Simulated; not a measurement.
InP3: Electric field gradients

The cell is a structure deposited in the COD whose atoms were relaxed with PBE, the cell held.

Space group R-3m:H (No. 166); a = 7.4490, c = 9.8850 Å, γ = 120.00°.

```csv
site,Wyckoff,site symmetry,x,y,z
In,6c,3m,0.0000,0.0000,0.2741
P,18h,.m,0.1845,0.8155,0.6108
```

One atom of each set is listed; the run and its k-mesh use a cell of 8 atoms with edges of 5.42, 5.42, 5.42 Å.

The numbers come from a DFT calculation (PBEsol, plane waves and PAW, scalar-relativistic, 420 eV cutoff, Γ-centred 9×9×9 k-points, Fermi–Dirac smearing 0.05 eV).

V_zz is the principal component of the electric field gradient with the largest magnitude, η = (V_xx − V_yy)/V_zz and C_Q = eQV_zz/h.

¹¹⁵In: I = 9/2, Q = 772.0 mb. Q values from Pyykkö, Mol. Phys. 116, 1328 (2018).

| site | atoms | first shell | V_xx, V_yy, V_zz (10²¹ V/m²) | η | C_Q (MHz) |
| --- | --- | --- | --- | --- | --- |
| In | 2 | 6 P at 2.64–2.89 Å | -2.83, -2.83, 5.67 | 0.00 | 106 |
| P | 6 | 2 P at 2.21 Å, 1 In at 2.64 Å; also 1 In at 2.89 Å | 0.24, 4.27, -4.51 | 0.89 | – |

An axis of threefold or higher order runs through In, so V_zz lies along it and η is zero. The structure holds P–P bonds (2.21 Å).

P has no stable isotope with a ground-state quadrupole moment in the table, so no C_Q is given.

With no gap above 0.1 eV, as in a metal, the gradients can converge slowly in k. Without spin–orbit coupling (the program notes it for In) the gradients can shift by some per cent, and by up to a factor of two, as the program warns.

Cost: the run behind this (8 atoms in its input) needed 26 s on one thread of Intel Xeon Platinum 8488C (Sapphire Rapids), with a peak memory of 0.71 GiB. The command was `dft run input.yaml --threads 1 --pin off --max-ram 3072MiB --backend cpu --events-out ev --progress --plain --runs-dir out`. The host was shared with other jobs. The program was a development build.
